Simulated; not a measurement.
# RuP2 (P2Ru-type): zero-pressure volume and bulk modulus with revPBE

The task here is to estimate one member of a computed series from the others.

Computed with an electronic-structure code (DFT revPBE, scalar-relativistic, plane waves, PAW, unless a step's input says otherwise).

**The system as given**

It takes space group Pnnm (No. 58, orthorhombic). Conventional cell: a = 5.113 Å, b = 5.888 Å, c = 2.875 Å, α = 90.00°, β = 90.00°, γ = 90.00°. P (site symmetry m) has 1 P at 2.23 Å and 3 Ru at 2.34 to 2.37 Å in its first shell of neighbours. Ru (site symmetry 2/m) has 6 P at 2.34 to 2.37 Å in its first shell of neighbours.

Structure file:

```cif
data_structure
_symmetry_space_group_name_H-M 'P 1'
_symmetry_Int_Tables_number 1
_cell_length_a 5.1129
_cell_length_b 5.8877
_cell_length_c 2.8750
_cell_angle_alpha 90.000
_cell_angle_beta 90.000
_cell_angle_gamma 90.000
_cell_volume 86.55
loop_
_atom_site_label
_atom_site_type_symbol
_atom_site_fract_x
_atom_site_fract_y
_atom_site_fract_z
_atom_site_occupancy
P1 P 0.16181 0.37247 0.00000 1
P2 P 0.83819 0.62753 0.00000 1
P3 P 0.66181 0.12753 0.50000 1
P4 P 0.33819 0.87247 0.50000 1
Ru1 Ru 0.00000 0.00000 0.00000 1
Ru2 Ru 0.50000 0.50000 0.50000 1
```

At PBE, an earlier run found 3.87 GPa for this cell of 14.424 Å³/atom (6×4×8 mesh), gap on the mesh 0.49 eV. The cell is compressed at this level.

The first run:

Input file input.yaml:

```yaml
crystal:
  lattice:
    - [5.1128861041, 0.0, 0.0]
    - [0.0, 5.8877189725, 0.0]
    - [0.0, 0.0, 2.8749998341]
  atoms:
    - { symbol: P, position: [0.1618078398, 0.372470284, 0.0] }
    - { symbol: P, position: [0.8381921602, 0.627529716, 0.0] }
    - { symbol: P, position: [0.6618078398, 0.127529716, 0.5] }
    - { symbol: P, position: [0.3381921602, 0.872470284, 0.5] }
    - { symbol: Ru, position: [0.0, 0.0, 0.0] }
    - { symbol: Ru, position: [0.5, 0.5, 0.5] }
basis:
  ecutwfc: 420
  ecutrho_ratio: 4
kpoints:
  mp_grid: { grid: [6, 4, 8] }
hamiltonian:
  xc: revpbe
scf:
  occupations: { method: gaussian, width: 0.05 }
output:
  forces: true
  stress: true
  eigenvalues: true
relax:
  f_tol: 0.02
  max_steps: 40
  cell: { stress_tol: 0.2, fix: [volume] }
```

Started as:

```
> dft run input.yaml --threads 4 --pin off --max-ram 8192MiB --backend cpu --events-out ev --progress --plain --runs-dir out
```

Among the steps run: At the given cell; Stepping to 14.975 Å³/atom; Stepping to 14.861 Å³/atom; Volume × 0.98 of the new zero; Volume × 1.02 of the new zero; Volume × 0.96 of the new zero; Volume × 1.04 of the new zero.

One table of the session follows, with a row left open; its other results are not shown here.

It belongs to the step «Energy and pressure against volume». 

| volume (Å³/atom) | energy (meV/atom) | pressure (GPa) |
| --- | --- | --- |
| 14.267 | 14.35 | 8.04 |
| 14.564 | ? | ? |
| 14.861 | 0.00 | 0.00 |
| 15.158 | 3.21 | -3.39 |
| 15.456 | 12.35 | -6.41 |

Q: Estimate the row for volume (Å³/atom) = 14.564 from the others.

Worked estimate for «energy (meV/atom)». A straight line through the neighbours (14.267, 14.35) and (14.861, 0.00) gives 14.35 + (0.00 − 14.35) × (14.564 − 14.267) / (14.861 − 14.267) = 7.17; a parabola fitted to 3 rows on both sides gives 3.71.

As computed: energy (meV/atom): 3.45; pressure (GPa): 3.79. In «energy (meV/atom)» the line misses by +3.72 and the parabola by +0.26.

Wall time of the runs with 6 atoms in the input, where recorded: PBE fixed-volume relaxation, 8.5 s; revPBE fixed-volume relaxation (7 runs), 12 to 13 s each. They ran on 4 threads of Arm Neoverse V1. This isn't a like-for-like benchmark. The hosts were shared, so the times are rough. The program was a development build.
